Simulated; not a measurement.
GdGe (Cmcm); default search for lower states.

```xyz
4
Lattice="2.1467 -5.4359 0.0000 2.1467 5.4359 0.0000 0.0000 0.0000 4.0018" Properties=species:S:1:pos:R:3 pbc="T T T"
Gd    2.1467    3.9043    3.0014
Gd    2.1467   -3.9043    1.0005
Ge    2.1467    0.8746    3.0014
Ge    2.1467   -0.8746    1.0005
```

The geometry is a structure from the Materials Project, held fixed and not relaxed.

Functional, mesh and filling: PBE, 6×6×6 k mesh, Fermi–Dirac smearing of 0.03 eV. PAW means the program on its default frozen-core files. Site moments are integrated in spheres about the atoms. Start moments (μB): Gd1 7, Gd2 7.

The self-consistent cycle went as follows.

```
iteration  Harris–Foulkes energy less the last (meV)  density residual (eV)   M (μB)  ∫|m| (μB)
        1                                   -997.571                4.6e+00  14.0989    14.1816
        2                                   -151.144                2.1e+00  14.1440    14.2466
        3                                    197.011                2.8e-01  14.2764    14.4106
        4                                     80.677                9.1e-02  14.4758    14.6338
        5                                     -9.030                1.4e-02  14.5750    14.7419
        6                                      5.344                1.2e-03  14.6467    14.8228
        7                                     -0.005                2.4e-04  14.6165    14.7905
        8                                     -0.004                1.5e-05  14.6146    14.7883
        9                                      0.000                2.9e-06  14.6146    14.7880
       10                                      0.000                1.5e-07  14.6146    14.7880
       11                                      0.000                1.0e-08  14.6146    14.7879
```

Site moments (μB): Gd1 7.06, Gd2 7.06, Ge3 -0.03, Ge4 -0.03. Cell moment 14.61 μB.

Without U a semilocal functional puts the f levels too near the Fermi level, which can change moments and the order of magnetic states; site and cell moments are spin moments. Spin–orbit coupling is left out although heavy atoms are present. With open f shells a run can end in a state that isn't the lowest. None of this fixes the real material's magnetic order: only patterns that fit the cell were computed, without spin fluctuations and on one mesh and smearing, with a functional that can overstate moments.

The run behind this (4 atoms in its input) took 28 s on 2 threads of Arm Neoverse V1, with a peak memory of 0.64 GiB. Command: `dft run input.yaml --threads 2 --pin off --max-ram 6144MiB --backend cpu --events-out ev --progress --plain --runs-dir out`. The host was shared, so the time is rough. The program was a development build.
